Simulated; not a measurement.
Runs of the program on TePtSe. It takes space group P3m1 (No. 156, trigonal). The conventional cell has a = 3.908 Å, b = 3.908 Å, c = 5.342 Å, α = 90.00°, β = 90.00°, γ = 120.00°. Pt (site symmetry 3m) has 3 Se at 2.59 Å and 3 Te at 2.65 Å as nearest neighbours. Te (site symmetry 3m) is surrounded by 3 Pt at 2.65 Å. Se (site symmetry 3m) is surrounded by 3 Pt at 2.59 Å. The cell comes from a database or a generator and needn't be the stable form of this composition.

| task | level | potentials or basis | k mesh | cutoff (eV) | smearing | basis error allowed | mesh quality | gap on the mesh (eV) | pressure (GPa) | V0 of scaled cells (Å³/atom) | B0 (GPa) | largest force (eV/Å) |
| --- | --- | --- | --- | --- | --- | --- | --- | --- | --- | --- | --- | --- |
| band structure | PBEsol | all-electron LAPW, scalar-relativistic | 8 × 8 × 5 | 273 | fermi-dirac 0.05 eV | 0.002 eV/atom | not flagged | - | -2.4 | - | - | 0.11 |
| band structure | PBEsol | all-electron LAPW, non-relativistic | 8 × 8 × 5 | 272 | fermi-dirac 0.05 eV | 0.002 eV/atom | not flagged | - | (a) | - | - | 1.20 |
| equation of state | LDA | all-electron LAPW, scalar-relativistic | 8 × 8 × 5 | - | fermi-dirac 0.05 eV | 0.002 eV/atom | not flagged | - | - | 22.60 | (b) | - |
| band structure | PBEsol | all-electron LAPW, inner shells corrected to Dirac's equation | 8 × 8 × 5 | 273 | fermi-dirac 0.05 eV | 0.002 eV/atom | not flagged | - | -2.4 | - | - | (c) |
| phonons | PBEsol | all-electron LAPW, scalar-relativistic | 8 × 8 × 5 | 294 | fermi-dirac 0.05 eV | 0.002 eV/atom | not flagged | none | - | - | - | 0.11 |
| single point | PBEsol | all-electron LAPW, scalar-relativistic | 8 × 8 × 5 | 295 | fermi-dirac 0.05 eV | 0.001 eV/atom | not flagged | none | -2.4 | - | - | 0.11 |
| band structure | LDA | all-electron LAPW, scalar-relativistic | 8 × 8 × 5 | 273 | fermi-dirac 0.05 eV | 0.002 eV/atom | not flagged | - | -4.5 | - | - | 0.23 |
| single point | PBEsol | all-electron LAPW, scalar-relativistic | 5 × 5 × 3 | 273 | fermi-dirac 0.03 eV | 0.002 eV/atom | coarse | none | -2.4 | - | - | 0.20 |
| equation of state | PBEsol | all-electron LAPW, scalar-relativistic | 8 × 8 × 5 | - | fermi-dirac 0.05 eV | 0.001 eV/atom | not flagged | - | - | 23.03 | 114 | - |
| density of states | PBEsol | all-electron PAW datasets made for the crystal | 8 × 8 × 5 | 340 | fermi-dirac 0.05 eV | - | not flagged | none | -2.4 | - | - | 0.11 |

Alike in all rows: no spin polarisation; cell as given.

**Question.** Fill in the values left out.

**Answer.** (a) 5.7; (b) 122; (c) 0.10.

Caveats: some runs use coarse meshes; the cell was scaled at fixed shape and fractional positions, which overstates the stiffness of a crystal with free parameters, most of all of layers and chains (some runs); relativity is left out, which matters for the heavier elements (some runs); forces of over 1 eV/Å show positions far from the minimum, so gaps and moduli don't describe the material at rest (some runs); a metal's response needs a denser mesh (some runs); the k mesh is thin for a metal, which can move the energy by tens of meV per atom (some runs); the program warned that the printed levels may be off, so bands, gaps and densities of states are rough (some runs).

A k mesh can miss the band edges, and the runs leave out spin-orbit coupling on Pt, Se, Te.

A gap of «none» marks a metal or a gap under the smearing width.

Not every run made on this cell is shown here.

Timing: 10 timed runs behind this needed 9.1 s to 5.8 min of wall time each (median 42 s), on 2 threads of various Arm Neoverse and Intel Xeon processors. For example: PBEsol single point (2 runs, 3 atoms), 9.1 to 40 s each; LDA band structure (3 atoms), 36 s; PBEsol band structure (3 runs, 3 atoms), 36 to 44 s each; LDA equation of state (3 atoms), 3.3 min; PBEsol equation of state (3 atoms), 4.5 min; PBEsol phonon run, 5.8 min. Launch command of the longest: `dft run input.yaml --threads 2 --pin off --max-ram 8192MiB --backend cpu --events-out ev --progress --plain --runs-dir out`. This isn't a like-for-like benchmark. The hosts were shared with other jobs. The program was a development build.
